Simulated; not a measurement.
SiRu: the effect of functional

The system is SiRu.

```xyz
2
Lattice="2.9545 0.0000 0.0000 0.0000 2.9545 0.0000 0.0000 0.0000 2.9545" Properties=species:S:1:pos:R:3 pbc="T T T"
Ru    0.0000    0.0000    0.0000
Si    1.4772    1.4772    1.4772
```

The cell comes from a database or a generator and needn't be the stable form of this composition.

The cell isn't the ideal one: volume scaled by 1.04.

Alike in all runs:

| Property | Result |
| --- | --- |
| Program | unnamed code |
| Task | single point |
| Potentials or basis | all-electron LAPW, scalar-relativistic |
| Cutoff | 242 eV (chosen from the basis error) |
| Basis error allowed | 0.001 eV/atom |
| k mesh | 9 × 9 × 9 |
| Occupations | fermi-dirac, width 0.05 eV |
| Spin | no spin polarisation |

Q: One run gave: pressure -10.2 GPa. Which functional did it use?
A. PBEsol
B. LDA
C. r2SCAN

A: C.

| functional | pressure (GPa) |
| --- | --- |
| LDA | -15.5 |
| PBEsol | -11.2 |
| r2SCAN | -10.2 |

Runs at the PBE level aren't shown here.

Wall-clock times with 2 atoms in the input: PBEsol single point, 17 s; LDA single point, 18 s; r2SCAN single point, 25 s. They ran on one thread of Intel Xeon at 2.5 GHz (Skylake/Cascade Lake). This isn't a like-for-like benchmark. The hosts were shared, so the times are rough. The program was a development build.
